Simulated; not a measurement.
# Cu3Pt: the effect of functional

Crystal: Cu3Pt.

```
CELL_PARAMETERS angstrom
3.78276 0.00000 0.00000
0.00000 3.78276 0.00000
0.00000 0.00000 3.78276
ATOMIC_POSITIONS crystal
Pt 0.00000 0.00000 0.00000
Cu 0.50000 0.50000 0.00000
Cu 0.50000 0.00000 0.50000
Cu 0.00000 0.50000 0.50000
```

The cell isn't the ideal one: volume scaled by 1.06.

Alike in all runs:

```yaml
Program: an electronic-structure code
Task: single point
Potentials_or_basis: built-in PAW
k_mesh: 7 × 7 × 7
Occupations: fermi-dirac, width 0.05 eV
Spin: no spin polarisation
```

```csv
functional,cutoff,pressure (GPa)
LDA,420 eV (not typed: the program's choice for these potentials),-19.6
PBEsol,420 eV (not typed: the program's choice for these potentials),-14.4
r2SCAN,500 eV (not typed: the program's choice for these potentials),?
```

Q: What does the run with functional r2SCAN give?

A: Pressure -12.0 GPa.

Caveats: the PAW data sets come from PBE, with cores solved anew for the run's functional, which leaves a small shift of forces and pressure.

Runs at the PBE level aren't shown here.

Wall times with 4 atoms in the input: LDA single point, 3.3 s; PBEsol single point, 3.7 s; r2SCAN single point, 5 s. They ran on one thread of Intel Xeon at 2.3 GHz. The times give a sense of scale, and aren't a controlled comparison. The hosts were shared, and the program was a development build.
